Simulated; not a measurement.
**HfS$_{2}$: energy from the work of forces and stress**

```xyz
3
Lattice="3.6397 0.0000 0.0000 -1.8198 3.1520 0.0000 0.0000 0.0000 6.0556" Properties=species:S:1:pos:R:3 pbc="T T T"
Hf    0.0000    0.0000    0.0000
S     1.8198    1.0507    4.6262
S     0.0000    2.1014    1.4294
```

All numbers below come from DFT PBE, scalar-relativistic, plane waves, PAW.

Settings: cutoff 420 eV, Γ-centred mesh 9×9×6 on the computed 3-atom cell, Gaussian smearing of 0.02 eV; no spin polarisation.

At the start the stress (GPa, compression positive, xx yy zz yz xz xy) is 1.56 1.56 2.43 0.00 0.00 0.00 and the forces (eV/Å) are Hf1 (0.00, 0.00, 0.00); S2 (0.00, 0.00, -0.22); S3 (0.00, 0.00, 0.22). Each variant moves atoms by u and then strains the cell by ε, so an atom ends at (r + u)(1 + ε); shears are tensor components, each standing twice in ε. The starting volume is 69.47 Å³.

Variant 1: strain (xx yy zz yz xz xy, %) 2.56 3.98 2.17 2.00 0.43 -0.36, moves (Å) Hf1 (-0.015, -0.029, 0.030); S2 (0.057, 0.003, -0.052); S3 (-0.042, 0.026, 0.022). There the stress is -5.95 -7.93 -5.46 -2.51 1.21 0.18 GPa and the forces (eV/Å) are Hf1 (0.00, 0.10, -0.66); S2 (-0.21, 0.31, 1.31); S3 (0.21, -0.40, -0.65).

Variant 2: strain (xx yy zz yz xz xy, %) -4.98 -4.98 1.02 0.00 0.00 0.00, moves (Å) S2 (0.000, 0.000, -0.037); S3 (0.000, 0.000, 0.037). There the stress is 12.89 12.89 6.00 0.00 0.00 0.00 GPa and the forces (eV/Å) are Hf1 (0.00, 0.00, 0.00); S2 (0.00, 0.00, -0.65); S3 (0.00, 0.00, 0.65).

Variant 3: strain (xx yy zz yz xz xy, %) 2.05 2.05 8.05 0.00 0.00 0.00, moves (Å) S2 (0.000, 0.000, -0.184); S3 (0.000, 0.000, 0.184). There the stress is -9.63 -9.63 -20.76 0.00 0.00 0.00 GPa and the forces (eV/Å) are Hf1 (0.00, 0.00, 0.00); S2 (0.00, 0.00, 3.01); S3 (0.00, 0.00, -3.01).

Variant 4: no strain, moves (Å) S2 (0.150, 0.000, 0.000). There the stress is 2.02 1.79 3.12 -0.49 3.87 -1.35 GPa and the forces (eV/Å) are Hf1 (0.33, -0.13, 0.19); S2 (-0.76, 0.14, -0.42); S3 (0.43, -0.01, 0.22).

Q: Estimate each change of free energy from forces and stresses by the trapezoid rule along the path (r + tu)(1 + tε), t from 0 to 1, and compare with the computed change.

A: The derivative of the energy along the path is −F·u(1 + tε) for the atoms and −V σ(1 + tε)⁻¹ : ε for the cell, with F, σ and V taken at t (σ positive in compression; 1 eV/Å³ = 160.2 GPa). Averaging t = 0 and t = 1 gives, in meV per atom:
| variant | work on atoms | work on cell | sum | computed |
| --- | --- | --- | --- | --- |
| 1 | 20.3 | 39.9 | 60.2 | 67.8 |
| 2 | -10.8 | 94.5 | 83.7 | 80.4 |
| 3 | 185.7 | 138.5 | 324.2 | 347.7 |
| 4 | 19.0 | 0.0 | 19.0 | 18.9 |

The rule is exact for a quadratic energy surface and overshoots a term ct³ by c/2, so the difference between the last two columns measures the net anharmonic part along the path (terms of opposite sign can cancel, and the finite basis adds a little): 1 to 11 % here.

Spin–orbit coupling is left out, which can shift energies with elements as heavy as these. Each cell of HfS2 holds layers, and where no dispersion correction was added their binding is poorly described.

Timing: 5 timed runs behind this (PBE single point; inputs of 3 atoms) took 6.3 to 45 s of wall time each (median 7.7 s), on one thread (processor not recorded). The program was a development build.
